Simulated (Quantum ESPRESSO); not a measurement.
MoW under changes of volume

One of the cells (15.831 Å³/atom); the others are scaled copies at fixed shape and fractional positions:

```
W Mo
1.0
     1.57928   -2.23430    0.00000
     1.57928    2.23430    0.00000
     0.00000    0.00000    4.48659
W Mo
1 1
Direct
  0.50000 0.50000 0.50000
  0.00000 0.00000 0.00000
```

The cell comes from a database or a generator and needn't be the stable form of this composition.

* Program: Quantum ESPRESSO 7.5
* Functional: PBEsol
* Potentials or basis: GBRV 1.5 PBEsol
* Cutoff: 762 eV
* Density cutoff: 6095 eV
* k mesh: 10 × 10 × 6
* Occupations: fermi-dirac, width 0.05 eV
* Spin: no spin polarisation

```tsv
volume (Å³/atom)	energy over the lowest point (meV/atom)	pressure (GPa)
14.881	26.71	13.8
15.198	6.57	6.6
15.515	0.00	0.1
15.831	5.68	-5.8
16.148	22.36	-11.0
16.465	48.91	-15.8
16.781	?	?
```

What does the run at 16.781 Å³/atom give?

Energy over the lowest point 84.32 meV/atom; pressure -20.0 GPa.

Worked out: A Birch-Murnaghan fit of order 3 (a polynomial in V^(-2/3)) to the other rows has its minimum at 15.52 Å³/atom with B0 = V·E''(V) = 302 GPa and B' = 4.2 at fixed shape and positions, which overstates the stiffness. It gives 84.25 meV/atom at 16.781 Å³/atom, against the run's 84.32, and -dE/dV = -20.0 GPa, against -20.0.

Energies are extrapolated to zero smearing.

Time and hardware: 7 timed runs behind this (PBEsol single point; inputs of 2 atoms) took 27 to 34 s of wall time each (median 33 s), on 2 MPI ranks of Arm Neoverse V2. Launch command: `OMP_NUM_THREADS=1 mpirun -n 2 pw.x -nk 2 -in pw.in > pw.out`. The hosts were shared with other jobs.
